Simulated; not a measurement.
Crystal: CrCl3.

```
Cr Cl
1.0
     2.99806    1.73093    5.96174
    -2.99806    1.73093    5.96174
     0.00000   -3.46186    5.96174
Cr Cl
2 6
Direct
  0.33347 0.33347 0.33347
  0.66653 0.66653 0.66653
  0.92562 0.28101 0.56935
  0.43065 0.07438 0.71899
  0.07438 0.71899 0.43065
  0.28101 0.56935 0.92562
  0.71899 0.43065 0.07438
  0.56935 0.92562 0.28101
```

The cell is a database's computed one.

Base run:

- Program: an electronic-structure code
- Functional: PBEsol
- Potentials or basis: built-in PAW
- Cutoff: 420 eV (not typed: the program's choice for these potentials)
- k mesh: 6 × 6 × 6
- Occupations: fermi-dirac, width 0.05 eV
- Spin: collinear spin, ferromagnetic start
- Starting moments: [3.0, 3.0, 0.0, 0.0, 0.0, 0.0, 0.0, 0.0] μB
- Hubbard terms: Cr d U = 6 eV

Its results: band gap on the k mesh 2.27 eV, indirect (least direct gap 2.30 eV); pressure 1.3 GPa; net moment 6.00 μB per cell; site moments Cr +2.96; Cl -0.11 μB; largest force 0.183 eV/Å.

**Question.** The run is repeated on the same cell with these changes: hubbard terms from Cr d U = 6 eV to Cr d U = 2 eV. What comes out?

**Answer.** Band gap on the k mesh 2.07 eV, indirect (least direct gap 2.14 eV); pressure -0.9 GPa; net moment 6.00 μB per cell; site moments Cr +2.75; Cl -0.04 μB; largest force 0.168 eV/Å.

Caveats: the magnetic or orbital state may not be the lowest; only a ferromagnetic start was run, and an antiferromagnetic order may lie lower in energy; the PAW data sets come from PBE, with cores solved anew for the run's functional, which leaves a small shift of forces and pressure; the density of states is complete only up to the lowest level of the last band computed.

A k mesh can miss the band edges.

Timing: of two timed runs behind this (inputs of 8 atoms), the shorter took 59 s of wall time and the longer 60 s, on 4 threads of Arm Neoverse V2. Launch command: `dft run input.yaml --threads 4 --pin off --max-ram 11264MiB --backend cpu --events-out ev --progress --plain --runs-dir out`. The hosts were shared with other jobs. The program was a development build.
